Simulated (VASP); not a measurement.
# LuP: electric field gradients with BLYP+D3(BJ)

The system is LuP.

```
Lu P
1.0
     0.00000    2.76186    2.76186
     2.76186    0.00000    2.76186
     2.76186    2.76186    0.00000
Lu P
1 1
Cartesian
  0.0000 0.0000 0.0000
  2.7619 2.7619 2.7619
```

The cell comes from a database or a generator and needn't be the stable form of this composition.

| Quantity | Value |
| --- | --- |
| Program | VASP 6.6.1 |
| Task | electric field gradients |
| Functional | BLYP |
| Dispersion | D3(BJ) |
| Potentials or basis | VASP PAW PBE potentials, release 64 (Lu, P) |
| Cutoff | 520 eV |
| k mesh | 8 × 8 × 8 |
| Occupations | fermi-dirac, width 0.1 eV |
| Spin | no spin polarisation |
| Dipole correction | no |
| Further INCAR settings | ALGO = Normal; EDIFF = 1e-08; NBANDS = 22 |

```yaml
Pressure: -2.8 GPa
Band_gap_on_the_k_mesh: none (metal or under the smearing width)
Dispersion_energy_per_atom: -0.957 eV
```

Levels at points of the mesh, in eV from the Fermi level:
| k point | band 11 | band 12 | band 13 | band 14 | band 15 | band 16 | band 17 | band 18 | band 19 | band 20 |
| --- | --- | --- | --- | --- | --- | --- | --- | --- | --- | --- |
| (0.00, 0.00, 0.00) | -4.49 | -4.49 | 0.57 | 0.57 | 0.57 | 1.64 | 1.64 | 1.64 | 2.41 | 2.41 |
| (0.50, 0.00, 0.00) | -4.51 | -4.49 | -4.48 | -2.13 | -2.13 | 4.39 | 4.64 | 4.64 | 4.76 | 7.55 |
| (0.50, 0.50, 0.00) | -4.51 | -4.51 | -2.95 | -0.72 | -0.72 | -0.39 | 3.41 | 3.64 | 5.56 | 5.56 |

Electric field gradients, principal values (V/Å²):
| atom | Vxx | Vyy | Vzz |
| --- | --- | --- | --- |
| 1 Lu | 0.002 | 0.002 | -0.004 |
| 2 P | 0.000 | 0.000 | -0.001 |

It took 52 s on 1 thread of Intel(R) Xeon(R) Platinum 8375C CPU @ 2.90GHz (Ice Lake), on a shared host, peak memory 0.2 GiB.

Caveat: the PAW data sets were made with another functional, which shifts forces and pressure a little; pairwise dispersion overbinds metals, which lowers pressure and volume. Spin-orbit coupling is left out, which matters for the levels of Lu.
